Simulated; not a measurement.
# Trial inputs on Ag₂S

All trials start from this input:

```yaml
crystal:
  lattice:
    - [0.0, 3.123988, 3.123988]
    - [3.123988, 0.0, 3.123988]
    - [3.123988, 3.123988, 0.0]
  atoms:
    - { symbol: Ag, position: [0.75, 0.75, 0.75] }
    - { symbol: Ag, position: [0.25, 0.25, 0.25] }
    - { symbol: S, position: [0.0, 0.0, 0.0] }
basis:
  ecutwfc: 420
kpoints:
  mp_grid: { grid: [6, 6, 6] }
hamiltonian:
  xc: pbe
scf:
  occupations: { method: gaussian, width: 0.1 }
output:
  forces: true
  stress: true
  eigenvalues: true
```

Command:

```bash
dft run input.yaml --threads 1 --pin off --max-ram 1331MiB --backend cpu --events-out ev --progress --plain --runs-dir out
```

The run converges in 6 SCF iterations on 16 irreducible k-points: pressure -0.32 GPa, no gap.

Settings here are deliberately varied, not converged. Each trial's input is given as a difference from the reference's; energies are extrapolated to zero smearing where there is one, and pressure is positive in compression.

Trial 1:

```diff
 crystal:
   atoms:
-    - { symbol: Ag, position: [0.25, 0.25, 0.25] }
+    - { symbol: Ag, position: [0.25, 0.25, 0.25], spin: 3.0 }
 hamiltonian:
-  xc: pbe
+  xc: pbesol
 scf:
+  lower_state_search: "off"
 output:
+  populations: true
+  efg: {}
+magnetization:
+  spin_polarized: true
+  magnetic_field: 100
```

The run converges in 19 SCF iterations on 16 irreducible k-points: pressure -5.08 GPa, no gap, cell moment 0.00 μB (in the typed magnetic field). It warns that field gradients leave spin–orbit coupling out; that the starting moments were lost.

Trial 2:

```diff
 hamiltonian:
-  xc: pbe
+  xc: rpbe
```

The run converges in 6 SCF iterations on 16 irreducible k-points: pressure 2.68 GPa, no gap.

Trial 3:

```diff
 kpoints:
-  mp_grid: { grid: [6, 6, 6] }
+  mp_grid: { grid: [2, 3, 2], shift: [0.25, 0.25, 0.25] }
 scf:
-  occupations: { method: gaussian, width: 0.1 }
+  occupations: { method: tetrahedron_uncorrected }
+  eigensolver: { real_solve: false }
+  max_iter: 100
```

The run converges in 6 SCF iterations on 9 irreducible k-points: energy 35.6 meV per atom above the reference, pressure -0.12 GPa, largest force 0.088 eV/Å, gap on the sampled k-points 0.29 eV (the reference is a metal, so it comes from the sampling or the changed settings). It warns that the printed bands weren't solved further after the SCF; that the mesh lowers the symmetry.

Trial 4:

```diff
 kpoints:
-  mp_grid: { grid: [6, 6, 6] }
+  mp_grid: { grid: [2, 2, 2], shift: [0.5, 0.5, 0] }
```

The run converges in 7 SCF iterations on 3 irreducible k-points: energy 80.0 meV per atom below the reference, pressure -0.87 GPa, gap on the sampled k-points 2.04 eV (the reference is a metal, so it comes from the sampling or the changed settings). It warns that the mesh lowers the symmetry.

Trial 5:

```diff
 hamiltonian:
-  xc: pbe
+  xc: pbesol
+  dispersion: d3bj
 output:
+  efg: {}
```

The run converges in 6 SCF iterations on 16 irreducible k-points: pressure -8.12 GPa, no gap. It warns that field gradients leave spin–orbit coupling out.

Trial 6:

```diff
 basis:
-  ecutwfc: 420
+  ecutwfc: "43 Ry"
 scf:
-  occupations: { method: gaussian, width: 0.1 }
+  occupations: { method: fermi_dirac, width: "300 K" }
+  mixing: { algorithm: broyden }
+  max_iter: 50
```

The run converges in 6 SCF iterations on 16 irreducible k-points: energy 1.58 meV per atom below the reference, pressure -0.31 GPa, no gap.

Trial 7:

```diff
 basis:
-  ecutwfc: 420
+  ecutwfc: 310
 hamiltonian:
+  hubbard:
+    sites: [{ species: Ag, l: d, u: 3.3, j: 0.67 }]
+    projectors: ortho-atomic
 scf:
-  occupations: { method: gaussian, width: 0.1 }
+  occupations: { method: cold }
+  max_iter: 80
+  convergence: { dr2_threshold: "1e-9 eV" }
```

The run converges in 8 SCF iterations on 16 irreducible k-points: pressure 0.68 GPa, no gap. It warns that the cutoff lies under the recommended one, 420 eV for these potentials; that the count of filled bands differs between k-points; that the SCF threshold is loose for the stress. Under a U the state reached may not be the lowest.

Trial 8:

```diff
 basis:
+  ecutrho_ratio: 6
 output:
-  forces: true
-  stress: true
+  forces: false
+  stress: false
+magnetization:
+  spin_polarized: true
+  initial_magnetization: 0.0
+  spin_locking: { lock_magnetization: hard }
```

The run converges in 7 SCF iterations on 16 irreducible k-points: the reference's energy to 0.01 meV per atom, no gap, cell moment 0.00 μB. It warns that no starting moments were given.

Wall times with 3 atoms in the input: PBE+U single point, 3 s; PBE single point (5 runs), 1.4 to 9.9 s each; RPBE single point, 3.4 s; PBEsol+D3(BJ) single point, 4.7 s; PBEsol single point, 27 s. They ran on one thread (processor not recorded). This isn't a like-for-like benchmark. The program was a development build.
